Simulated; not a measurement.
# Structures of MoP: which is lowest?

Plane-wave DFT with scalar-relativistic PAW potentials, cutoff 420 eV, Γ-centred meshes chosen by cell and gap, Gaussian smearing with energies taken to zero width. Every cell was relaxed (cell and atoms) in a run of its own, within the symmetry of its start. Functional: PBEsol.

Relaxed structures (starts from databases or built by putting these elements on another compound's sites):
A. P-6m2, 2 atoms in the computed cell, a = 3.206 Å, c = 3.174 Å; sites (symmetry × multiplicity) Mo -6m2 × 1, P -6m2 × 1; start: database
B. I4_1md, 4 atoms in the computed cell, a = 3.193 Å, c = 11.113 Å; sites (symmetry × multiplicity) Mo 2mm. × 4, P 2mm. × 4; start: built

Problem. Rank them by energy. Could pressure change the order?

Solution.
```csv
structure,group,E − E(lowest) (meV/atom),V (Å³/atom),gap on mesh (eV)
A,P-6m2,0.0,14.13,0.00
B,I4_1md,42,14.17,0.00
```

A is lowest, 42 meV/atom under B. The two lowest differ in volume by under 3 %, too little for a first-order estimate of what pressure does to that pair (other pairs aren't weighed here); with rigid cells even 3 % in favour of the higher one would need about 16 GPa. Other structures may lie lower than all of these, and vibrations aren't counted.

Run times: of two timed runs behind this (PBEsol cell relaxation; inputs of 2 to 4 atoms), the shorter took 62 s of wall time and the longer 7.6 min, on one thread of Arm Neoverse V1. Launch command of the longer: `dft run input.yaml --threads 1 --pin off --max-ram 2560MiB --backend cpu --events-out ev --progress --plain --runs-dir out`. The hosts were shared with other jobs. The program was a development build.
